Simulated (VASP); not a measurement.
# CdO (Monteponite) (Fm-3m) in VASP: settings compared

The runs below take CdO (Monteponite) through band structure, with BLYP, PW91, PBE.

Everything below comes from runs of VASP 6.6.1. Logs are shortened: lines on timing, memory, paths and dates and some standing lists are left out, and cuts for length are marked.

### 1 The crystal as given

It takes space group Fm-3m (No. 225, cubic). Conventional cell: a = 4.699 Å, b = 4.699 Å, c = 4.699 Å, α = 90.00°, β = 90.00°, γ = 90.00°. Cd (site symmetry m-3m) has 6 O at 2.35 Å as nearest neighbours. Around O (site symmetry m-3m) lie 6 Cd at 2.35 Å.

### 2 Band structure, BLYP

POSCAR reads:

```
CdO
1.0
    0.0000000000      2.3495000000      2.3495000000
    2.3495000000      0.0000000000      2.3495000000
    2.3495000000      2.3495000000      0.0000000000
Cd O
1 1
Direct
    0.0000000000      0.0000000000      0.0000000000
    0.5000000000      0.5000000000      0.5000000000
```

INCAR.step1 reads:

```
PREC = Accurate
ENCUT = 520
EDIFF = 1E-6
ISMEAR = -1
SIGMA = 0.05
LREAL = F
LASPH = T
NELM = 80
ALGO = Normal
ISIF = 2
LWAVE = F
LCHARG = T
GGA = B5
ALDAX = 1.0
AGGAX = 1.0
AGGAC = 1.0
ALDAC = 0.0
```

KPOINTS.step1 reads:

```
regular mesh
0
Gamma
  10 10 10
```

INCAR.step2 reads:

```
PREC = Accurate
ENCUT = 520
EDIFF = 1E-6
ISMEAR = 0
SIGMA = 0.05
LREAL = F
LASPH = T
NELM = 80
ALGO = Normal
ISIF = 2
LWAVE = F
LCHARG = F
GGA = B5
ALDAX = 1.0
AGGAX = 1.0
AGGAC = 1.0
ALDAC = 0.0
ICHARG = 11
```

KPOINTS.step2 reads:

```
path GXWKGLUWLK,UX
15
line-mode
reciprocal
 0.0000000000  0.0000000000  0.0000000000  G
 0.5000000000  0.0000000000  0.5000000000  X

 0.5000000000  0.0000000000  0.5000000000  X
 0.5000000000  0.2500000000  0.7500000000  W

 0.5000000000  0.2500000000  0.7500000000  W
 0.3750000000  0.3750000000  0.7500000000  K

 0.3750000000  0.3750000000  0.7500000000  K
 0.0000000000  0.0000000000  0.0000000000  G

 0.0000000000  0.0000000000  0.0000000000  G
 0.5000000000  0.5000000000  0.5000000000  L

 0.5000000000  0.5000000000  0.5000000000  L
 0.6250000000  0.2500000000  0.6250000000  U

 0.6250000000  0.2500000000  0.6250000000  U
 0.5000000000  0.2500000000  0.7500000000  W

 0.5000000000  0.2500000000  0.7500000000  W
 0.5000000000  0.5000000000  0.5000000000  L

 0.5000000000  0.5000000000  0.5000000000  L
 0.3750000000  0.3750000000  0.7500000000  K

 0.6250000000  0.2500000000  0.6250000000  U
 0.5000000000  0.0000000000  0.5000000000  X
```

Potentials or basis: VASP PAW PBE potentials, release 64 (Cd, O).

Started as:

```sh
cat potpaw_PBE.64/Cd/POTCAR potpaw_PBE.64/O/POTCAR > POTCAR
cp INCAR.step1 INCAR
cp KPOINTS.step1 KPOINTS
mpirun -np 1 vasp_std > vasp.out
cp INCAR.step2 INCAR
cp KPOINTS.step2 KPOINTS
mpirun -np 1 vasp_std > vasp.out
```

OUTCAR:

```text
PREC = Accurate
   ENCUT = 520
   EDIFF = 1E-6
   ISMEAR = 0
   LREAL = F
   LASPH = T
   NELM = 80
   ISIF = 2
   GGA = B5
   ICHARG = 11

 ion  position               nearest neighbor table
   1  0.000  0.000  0.000-   2 2.35   2 2.35   2 2.35   2 2.35   2 2.35   2 2.35
   2  0.500  0.500  0.500-   1 2.35   1 2.35   1 2.35   1 2.35   1 2.35   1 2.35

  LATTYP: Found a face centered cubic cell.
 ALAT       =     4.6990000000

  Lattice vectors:

 A1 = (   0.0000000000,   2.3495000000,   2.3495000000)
 A2 = (   2.3495000000,   0.0000000000,   2.3495000000)
 A3 = (   2.3495000000,   2.3495000000,   0.0000000000)

Analysis of symmetry for initial positions (statically):
=====================================================================
 Subroutine PRICEL returns:
 Original cell was already a primitive cell.

 Routine SETGRP: Setting up the symmetry group for a
 face centered cubic supercell.

 Subroutine GETGRP returns: Found 48 space group operations
 (whereof 48 operations were pure point group operations)
 out of a pool of 48 trial point group operations.

The static configuration has the point symmetry O_h .

Analysis of symmetry for dynamics (positions and initial velocities):
=====================================================================
 Subroutine PRICEL returns:
 Original cell was already a primitive cell.

 Routine SETGRP: Setting up the symmetry group for a
 face centered cubic supercell.

 Subroutine GETGRP returns: Found 48 space group operations
 (whereof 48 operations were pure point group operations)
 out of a pool of 48 trial point group operations.

The dynamic configuration has the point symmetry O_h .

 Subroutine INISYM returns: Found 48 space group operations
 (whereof 48 operations are pure point group operations),
 and found     1 'primitive' translations

----------------------------------------------------------------------------------------

                                     Primitive cell

  volume of cell :      25.9392

  direct lattice vectors                    reciprocal lattice vectors
     0.000000000  2.349500000  2.349500000    -0.212811236  0.212811236  0.212811236
     2.349500000  0.000000000  2.349500000     0.212811236 -0.212811236  0.212811236
     2.349500000  2.349500000  0.000000000     0.212811236  0.212811236 -0.212811236

  length of vectors
     3.322694765  3.322694765  3.322694765     0.368599874  0.368599874  0.368599874

  position of ions in fractional coordinates (direct lattice)
     0.000000000  0.000000000  0.000000000
     0.500000000  0.500000000  0.500000000

  ion indices of the primitive-cell ions
   primitive index   ion index
                 1           1
                 2           2

----------------------------------------------------------------------------------------

 KPOINTS: path GXWKGLUWLK,UX

Interpolating k-points between supplied coordinates.

 Line segments in fractional coordinates (reciprocal lattice):
    0.000000  0.000000  0.000000  ...  0.500000  0.000000  0.500000
    0.500000  0.000000  0.500000  ...  0.500000  0.250000  0.750000
    0.500000  0.250000  0.750000  ...  0.375000  0.375000  0.750000
    0.375000  0.375000  0.750000  ...  0.000000  0.000000  0.000000
    0.000000  0.000000  0.000000  ...  0.500000  0.500000  0.500000
    0.500000  0.500000  0.500000  ...  0.625000  0.250000  0.625000
    0.625000  0.250000  0.625000  ...  0.500000  0.250000  0.750000
    0.500000  0.250000  0.750000  ...  0.500000  0.500000  0.500000
    0.500000  0.500000  0.500000  ...  0.375000  0.375000  0.750000
    0.625000  0.250000  0.625000  ...  0.500000  0.000000  0.500000

 Generated    15 points on each line segment, for a total of    150 k-points:

 Following reciprocal coordinates:
            Coordinates               Weight
  0.000000  0.000000  0.000000      0.006667
  0.035714  0.000000  0.035714      0.006667
  0.071429  0.000000  0.071429      0.006667
  0.107143  0.000000  0.107143      0.006667
  0.142857  0.000000  0.142857      0.006667
  0.178571  0.000000  0.178571      0.006667
[... 16 lines left out ...]
  0.500000  0.125000  0.625000      0.006667
  0.500000  0.142857  0.642857      0.006667
 [... further k-points ...]
   k-points           NKPTS =    150   k-points in BZ     NKDIM =    150   number of bands    NBANDS=     13
   number of dos      NEDOS =    301   number of ions     NIONS =      2
   total plane-waves  NPLWV =  21952
   dimension x,y,z NGX =    28 NGY =   28 NGZ =   28
   dimension x,y,z NGXF=    56 NGYF=   56 NGZF=   56
   ions per type =               1   1
   NGX,Y,Z   is equivalent  to a cutoff of  14.01, 14.01, 14.01 a.u.
   NGXF,Y,Z  is equivalent  to a cutoff of  28.02, 28.02, 28.02 a.u.
 SYSTEM =  unknown system
   PREC   = accura    normal or accurate (medium, high low for compatibility)
   ISTART =      0    job   : 0-new  1-cont  2-samecut
   ICHARG =     11    charge: 1-file 2-atom 10-const
   ISPIN  =      1    spin polarized calculation?
   LNONCOLLINEAR =      F non collinear calculations
   LSORBIT =      F    spin-orbit coupling
   LASPH  =      T    aspherical Exc in radial PAW
   ENCUT  =  520.0 eV  38.22 Ry    6.18 a.u.   6.18  6.18  6.18*2*pi/ulx,y,z
   NELM   =     80;   NELMIN=  2; NELMDL=  0     # of ELM steps
   EDIFF  = 0.1E-05   stopping-criterion for ELM
   LREAL  =      F    real-space projection
   EDIFFG = 0.1E-04   stopping-criterion for IOM
   NSW    =      0    number of steps for IOM
   IBRION =     -1    ionic relax: 0-MD 1-quasi-New 2-CG
   NFREE  =      0    steps in history (QN), initial steepest desc. (CG)
   ISIF   =      2    stress and relaxation
   ISYM   =      2    0-nonsym 1-usesym 2-fastsym
   POTIM  = 0.5000    time-step for ionic-motion
   TEBEG  =    0.0;   TEEND  =   0.0 temperature during run
   PSTRESS=    0.0 pullay stress
   NELECT =      18.0000    total number of electrons
   NUPDOWN=      -1.0000    fix difference up-down
   EMIN   =  10.00;   EMAX   =-10.00  energy-range for DOS
   EFERMI =   0.00;   METHOD = LEGACY
   ISMEAR =     0;   SIGMA  =   0.05  broadening in eV -4-tet -1-fermi 0-gaus
   EFERMI_NEDOS =   21; number of points for ismear=-14 and -15
   IALGO  =     38    algorithm
   IMIX   =      4    mixing-type and parameters
     AMIX     =   0.40;   BMIX     =  1.00
     AMIX_MAG =   1.60;   BMIX_MAG =  1.00
  volume/ion in A,a.u.               =      12.97        87.52
  Fermi-wavevector in a.u.,A,eV,Ry     =   1.449373  2.738918 28.581522  2.100683
  Thomas-Fermi vector in A             =   2.567107
   LORBIT       =      0    0 simple, 1 ext, 2 COOP (PROOUT), +10 PAW based schemes
   GGA     = B5    functional components
   LHFCALC =     F    Hartree Fock is set to
   AEXX    =    0.0000 exact exchange contribution
   IVDW    =     0    specifies the selected vdW correction
   LEPSILON=     F    determine dielectric tensor
   LRPA    =     F    only Hartree local field effects (RPA)
 non-spin polarized calculation
 Gauss-broadening in eV      SIGMA  =   0.05
  energy-cutoff  :      520.00
  volume of cell :       25.94
 maximum number of plane-waves:       725
 NGX is ok and might be reduce to    28

 number of electron      18.0000002 magnetization

 Free energy of the ion-electron system (eV)
  ---------------------------------------------------
  ext. energy  EPLUGINS =         0.00000000
  ---------------------------------------------------
  free energy    TOTEN  =        -6.93711327 eV

  energy without entropy =       -6.93398729  energy(sigma->0) =       -6.93555028

 E-fermi :   2.4260     XC(G=0): -11.1584

 val. band max:        2.4244667260   @ k =   0.0268   0.0268   0.0536
 cond. band min:       2.7505411226   @ k =   0.0714   0.0714   0.0714
 fundamental gap:      0.3260743967
 Fermi energy:         2.4259856894

 k-point     1 :       0.0000    0.0000    0.0000
  band No.  band energies     occupation
      1     -14.8407      2.00000
      2      -4.3336      2.00000
      3      -4.3336      2.00000
      4      -4.3336      2.00000
      5      -4.0409      2.00000
      6      -4.0409      2.00000
      7       1.0987      2.00000
      8       1.0987      2.00000
      9       1.0987      2.00000
     10       2.1398      2.00000
     11      17.9969      0.00000
     12      19.7198      0.00000
     13      19.7199      0.00000

 k-point     2 :       0.0357    0.0000    0.0357
  band No.  band energies     occupation
      1     -14.8287      2.00000
      2      -4.3393      2.00000
      3      -4.3290      2.00000
      4      -4.3290      2.00000
      5      -4.0714      2.00000
      6      -4.0377      2.00000
      7       0.9137      2.00000
      8       1.0952      2.00000
      9       1.0952      2.00000
     10       2.4035      1.47471
     11      17.7446      0.00000
     12      19.2095      0.00000
     13      19.2096      0.00000

 k-point     3 :       0.0714    0.0000    0.0714
  band No.  band energies     occupation
      1     -14.7937      2.00000
      2      -4.3560      2.00000
      3      -4.3151      2.00000
      4      -4.3151      2.00000
      5      -4.1569      2.00000
      6      -4.0282      2.00000
      7       0.5977      2.00000
      8       1.0837      2.00000
      9       1.0837      2.00000
     10       2.9476      0.00000
     11      17.2515      0.00000
     12      18.5221      0.00000
     13      18.5221      0.00000

 k-point     4 :       0.1071    0.0000    0.1071
  band No.  band energies     occupation
      1     -14.7392      2.00000
      2      -4.3829      2.00000
      3      -4.2912      2.00000
      4      -4.2912      2.00000
      5      -4.2813      2.00000
      6      -4.0127      2.00000
      7       0.3131      2.00000
      8       1.0617      2.00000
      9       1.0617      2.00000
     10       3.5854      0.00000
     11      16.7354      0.00000
     12      17.8939      0.00000
     13      17.8950      0.00000

 k-point     5 :       0.1429    0.0000    0.1429
  band No.  band energies     occupation
      1     -14.6695      2.00000
      2      -4.4202      2.00000
      3      -4.4185      2.00000
      4      -4.2568      2.00000
      5      -4.2568      2.00000
      6      -3.9922      2.00000
      7       0.0849      2.00000
      8       1.0256      2.00000
      9       1.0256      2.00000
     10       4.2548      0.00000
     11      16.2528      0.00000
     12      16.6538      0.00000
     13      17.3487      0.00000
[... 257 lines left out ...]
 k-point    22 :       0.5000    0.1071    0.6071
  band No.  band energies     occupation
      1     -14.1699      2.00000
      2      -4.7206      2.00000
      3      -4.0659      2.00000
      4      -3.9139      2.00000
      5      -3.6502      2.00000
      6      -3.4088      2.00000
      7      -1.4248      2.00000
      8       0.0352      2.00000
      9       0.3401      2.00000
     10       6.9284      0.00000
     11      11.1964      0.00000
     12      12.9129      0.00000
     13      14.9326      0.00000

 k-point    23 :       0.5000    0.1250    0.6250
  band No.  band energies     occupation
      1     -14.1581      2.00000
      2      -4.7000      2.00000
      3      -4.1518      2.00000
      4      -3.9851      2.00000
      5      -3.6502      2.00000
      6      -3.4183      2.00000
      7      -1.3142      2.00000
      8      -0.0066      2.00000
      9       0.3863      2.00000
     10       7.1445      0.00000
     11      11.2154      0.00000
     12      12.6897      0.00000
     13      14.6624      0.00000

 k-point    24 :       0.5000    0.1429    0.6429
  band No.  band energies     occupation
      1     -14.1462      2.00000
      2      -4.6756      2.00000
      3      -4.2368      2.00000
      4      -4.0571      2.00000
      5      -3.6502      2.00000
      6      -3.4255      2.00000
      7      -1.1988      2.00000
      8      -0.0561      2.00000
      9       0.4292      2.00000
     10       7.3744      0.00000
     11      11.2405      0.00000
     12      12.4814      0.00000
     13      14.3808      0.00000

 [... further k-points ...]

------------------------ aborting loop because EDIFF is reached ----------------------------------------

  FORCE on cell =-STRESS in cart. coord.  units (eV):
  Direction    XX          YY          ZZ          XY          YZ          ZX
  --------------------------------------------------------------------------------------
  -------------------------------------------------------------------------------------
  Total        0.9781323      0.9781323      0.9781323      0.0000000      0.0000000     -0.0000000
  in kB       60.4159831     60.4159831     60.4159831      0.0000000      0.0000000     -0.0000000
  external PRESSURE =      60.4159831 kB  Pullay stress =       0.0000000 kB

 VOLUME and BASIS-vectors are now :
 -----------------------------------------------------------------------------
  energy-cutoff  :      520.00
  volume of cell :       25.94
      direct lattice vectors                 reciprocal lattice vectors
     0.000000000  2.349500000  2.349500000    -0.212811236  0.212811236  0.212811236
     2.349500000  0.000000000  2.349500000     0.212811236 -0.212811236  0.212811236
     2.349500000  2.349500000  0.000000000     0.212811236  0.212811236 -0.212811236

 POSITION                                       TOTAL-FORCE (eV/Angst)
 -----------------------------------------------------------------------------------
      0.00000      0.00000      0.00000        -0.000000     -0.000000     -0.000000
      2.34950      2.34950      2.34950         0.000000      0.000000      0.000000
 -----------------------------------------------------------------------------------
    total drift:                                0.000000      0.000000      0.000000

  FREE ENERGIE OF THE ION-ELECTRON SYSTEM (eV)
  ---------------------------------------------------
  free  energy   TOTEN  =        -6.9371132735 eV

  energy  without entropy=       -6.9339872931  energy(sigma->0) =       -6.93555028
```

It took 1.9 min on 1 thread of Intel Xeon Platinum 8175M at 2.50GHz (Skylake/Cascade Lake), shared host; peak memory 0.19 GiB.

What came out:

| Property | Result |
| --- | --- |
| Band gap along the path | none (metal or under the smearing width) |

Levels at the corners of the path, in eV from the Fermi level:
| point | band 7 | band 8 | band 9 | band 10 | band 11 | band 12 |
| --- | --- | --- | --- | --- | --- | --- |
| Γ | -1.49 | -1.49 | -1.49 | -0.45 | 15.41 | 17.13 |
| X | -4.39 | -2.44 | -2.44 | 3.67 | 8.57 | 11.50 |
| X | -4.39 | -2.44 | -2.44 | 3.67 | 8.57 | 11.50 |
| W | -3.11 | -3.11 | -2.03 | 5.76 | 9.01 | 9.01 |
| W | -3.11 | -3.11 | -2.03 | 5.76 | 9.01 | 9.01 |
| K | -3.50 | -3.02 | -1.41 | 5.21 | 8.68 | 8.69 |
| K | -3.50 | -3.02 | -1.41 | 5.21 | 8.68 | 8.69 |
| Γ | -1.49 | -1.49 | -1.49 | -0.45 | 15.41 | 17.13 |
| Γ | -1.49 | -1.49 | -1.49 | -0.45 | 15.41 | 17.13 |
| L | -3.97 | -0.17 | -0.17 | 4.55 | 7.13 | 11.84 |
| L | -3.97 | -0.17 | -0.17 | 4.55 | 7.13 | 11.84 |
| U | -3.50 | -3.02 | -1.41 | 5.21 | 8.68 | 8.69 |
| U | -3.50 | -3.02 | -1.41 | 5.21 | 8.68 | 8.69 |
| W | -3.11 | -3.11 | -2.03 | 5.76 | 9.01 | 9.01 |
| W | -3.11 | -3.11 | -2.03 | 5.76 | 9.01 | 9.01 |
| L | -3.97 | -0.17 | -0.17 | 4.55 | 7.13 | 11.84 |
| L | -3.97 | -0.17 | -0.17 | 4.55 | 7.13 | 11.84 |
| K | -3.50 | -3.02 | -1.41 | 5.21 | 8.68 | 8.69 |
| U | -3.50 | -3.02 | -1.41 | 5.21 | 8.68 | 8.69 |
| X | -4.39 | -2.44 | -2.44 | 3.67 | 8.57 | 11.50 |

Caveat: the log is that of the step along the path at fixed density, whose energy, stress, charges and moments have no meaning; the PAW data sets were made with another functional, which shifts forces and pressure a little; this crystal is a semiconductor, whose small gap the functional closes, so the metal is an error of the method.

(Part 1 of 3 ends here.)
